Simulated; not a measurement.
**CsAu (Pm-3m): LDA against PBEsol**

```
Cs Au
1.0
     4.04651    0.00000    0.00000
     0.00000    4.04651    0.00000
     0.00000    0.00000    4.04651
Cs Au
1 1
Direct
  0.50000 0.50000 0.50000
  0.00000 0.00000 0.00000
```

This cell (33.13 Å³ an atom) was relaxed by PAW under LDA, and each functional gets its own cell relaxed so. Quantity: harmonic phonons by finite displacements (no LO-TO term; negative means unstable), on a 2×2×2 q mesh.

Runs: (1) LDA, all-electron LAPW, scalar-relativistic; k mesh 6×6×6, fixed occupations, basis error target 0.5 meV/atom. (2) PBEsol, all-electron LAPW, scalar-relativistic; k mesh 6×6×6, fixed occupations, basis error target 1 meV/atom.

Under LDA: highest mode = 81.2 cm⁻¹, lowest at X = 39.5 cm⁻¹, lowest at M = -5.9 cm⁻¹, lowest at R = 36.6 cm⁻¹, highest at Γ = 66.8 cm⁻¹.

**Question.** Which way does PBEsol move the volume, and by how much?

**Answer.** a = 4.162 Å, 36.06 Å³ an atom: 8.8 % larger.

**Question.** What does PBEsol give for these quantities?

**Answer.** 

```csv
quantity,LDA,PBEsol,change
highest mode,81.2 cm⁻¹,75.0 cm⁻¹,-8 %
lowest at X,39.5 cm⁻¹,37.2 cm⁻¹,-6 %
lowest at M,-5.9 cm⁻¹,13.5 cm⁻¹,–
lowest at R,36.6 cm⁻¹,32.7 cm⁻¹,-11 %
highest at Γ,66.8 cm⁻¹,59.1 cm⁻¹,-12 %
```

Known limits: no spin-orbit coupling on heavy atoms; a very soft zone-boundary mode, near an instability or sensitive to the mesh.

Wall-clock times, where recorded: PBEsol phonon run, 3.3 min on one thread of Intel Xeon 6975P-C (Granite Rapids); LDA phonon run, 4.9 min on 2 threads of Arm Neoverse V1. Launch command of the longer: `dft run input.yaml --threads 2 --pin off --max-ram 5120MiB --backend cpu --events-out ev --progress --plain --runs-dir out`. The times give a sense of scale, and aren't a controlled comparison. The hosts were shared with other jobs. The program was a development build.
